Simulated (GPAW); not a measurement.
Input of a GPAW 26.7.0 run:

File run.py:

```python
from ase import Atoms
from ase.eos import EquationOfState
from ase.io import Trajectory
from ase.units import GPa
from gpaw import GPAW, PW, setup_paths

setup_paths.insert(0, '.')

atoms = Atoms(['Pt', 'Pt', 'Sn', 'Sn'],
              cell=[[4.1014, 0.0, 0.0],
                    [-2.0507, 3.5519165911, 0.0],
                    [0.0, 0.0, 5.4405]],
              scaled_positions=[[0.0, 0.0, 0.5],
                                [0.0, 0.0, 0.0],
                                [0.6666666667, 0.3333333333, 0.75],
                                [0.3333333333, 0.6666666667, 0.25]],
              pbc=True)

traj = Trajectory('eos.traj', 'w')
volumes, energies = [], []
for x in [0.94, 0.96, 0.98, 1.0, 1.02, 1.04, 1.06]:
    a = atoms.copy()
    a.set_cell(atoms.cell * x**(1 / 3), scale_atoms=True)
    calc = GPAW(mode=PW(600),
                xc='PBEsol',
                kpts={'size': (5, 5, 4), 'gamma': True},
                occupations={'name': 'fermi-dirac', 'width': 0.05},
                nbands=49,
                convergence={'density': 1e-05, 'energy': 1e-05},
                maxiter=150,
                txt=f'eos-{x:.2f}.txt')
    a.calc = calc
    energies.append(a.get_potential_energy(force_consistent=True))
    volumes.append(a.get_volume())
    p = -a.get_stress()[:3].mean() / GPa
    calc.write(f'eos-{x:.2f}.gpw')
    traj.write(a)
    print(f'{x:.2f} {volumes[-1]:10.4f} A^3 {energies[-1]:14.6f} eV {p:9.3f} GPa', flush=True)

v0, e0, B = EquationOfState(volumes, energies, eos='birchmurnaghan').fit()
print(f'V0 = {v0:.4f} A^3, E0 = {e0:.6f} eV, B0 = {B / GPa:.2f} GPa')
```

Potentials or basis: PAW data sets generated in the run's folder for this functional, pw.

The run is started by

```console
$ gpaw-setup -f PBEsol Pt Sn
$ OMP_NUM_THREADS=1 python run.py
```

Estimate the equilibrium volume.

20.01 Å³/atom.

Estimate the bulk modulus at fixed shape and positions.

147 GPa.

Estimate the pressure derivative of the bulk modulus.

5.1.

Energy against volume, from the lowest point:
```
volume (Å³/atom)  energy (meV/atom)
          18.625              50.07
          19.022              23.98
          19.418               7.66
          19.814               0.00
          20.210               0.01
          20.607               6.81
          21.003              19.61
```

Caveat: the cell was scaled at fixed shape and fractional positions, which overstates the stiffness of a crystal with free parameters, most of all of layers and chains. The run has no spin-orbit coupling, so splittings on Pt are missing.

Time and hardware: the PBEsol equation of state behind this (4 atoms in its input) took 3.6 min (wall time) on one thread of Intel Xeon Platinum 8488C (Sapphire Rapids). The host was shared with other jobs.
